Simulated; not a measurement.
## Ge under changes of volume

One of the cells (22.639 Å³/atom); the others are scaled copies at fixed shape and fractional positions:

```
CELL_PARAMETERS angstrom
0.00000 2.82891 2.82891
2.82891 0.00000 2.82891
2.82891 2.82891 0.00000
ATOMIC_POSITIONS crystal
Ge 0.75000 0.75000 0.75000
Ge 0.50000 0.50000 0.50000
```

* Program: an electronic-structure code
* Functional: r2SCAN
* Potentials or basis: all-electron LAPW, scalar-relativistic
* Cutoff: 316 eV (chosen from the basis error)
* Basis error allowed: 0.001 eV/atom
* k mesh: 8 × 8 × 8
* Occupations: fermi-dirac, width 0.05 eV
* Spin: no spin polarisation

```csv
volume (Å³/atom),energy over the lowest point (meV/atom),pressure (GPa),gap on the mesh (eV)
21.281,?,?,?
21.733,12.95,4.0,0.61
22.186,4.09,2.3,0.53
22.639,0.00,0.7,0.45
23.092,0.19,-0.7,0.26
23.545,4.12,-2.0,none
23.997,11.19,-3.0,none
```

Problem. What does the run at 21.281 Å³/atom give?

Solution. Energy over the lowest point 27.12 meV/atom; pressure 6.0 GPa; gap on the mesh 0.68 eV.

Worked out: A Birch-Murnaghan fit of order 3 (a polynomial in V^(-2/3)) to the other rows has its minimum at 22.84 Å³/atom with B0 = V·E''(V) = 71 GPa and B' = 5.8. It gives 27.34 meV/atom at 21.281 Å³/atom, against the run's 27.12, and -dE/dV = 6.2 GPa, against 6.0.

Energies are extrapolated to zero smearing.

A mesh can miss the band edges. Spin-orbit coupling on Ge is left out.

A gap of «none» marks a metal or a gap under the smearing width.

Time and hardware: 7 timed runs behind this (r2SCAN single point; inputs of 2 atoms) took 21 to 25 s of wall time each (median 22 s), on one thread of Intel Xeon at 2.5 GHz (Skylake/Cascade Lake). Launch command: `dft run input.yaml --threads 1 --pin off --max-ram 3072MiB --backend cpu --events-out ev --progress --plain --runs-dir out`. The hosts were shared with other jobs. The program was a development build.
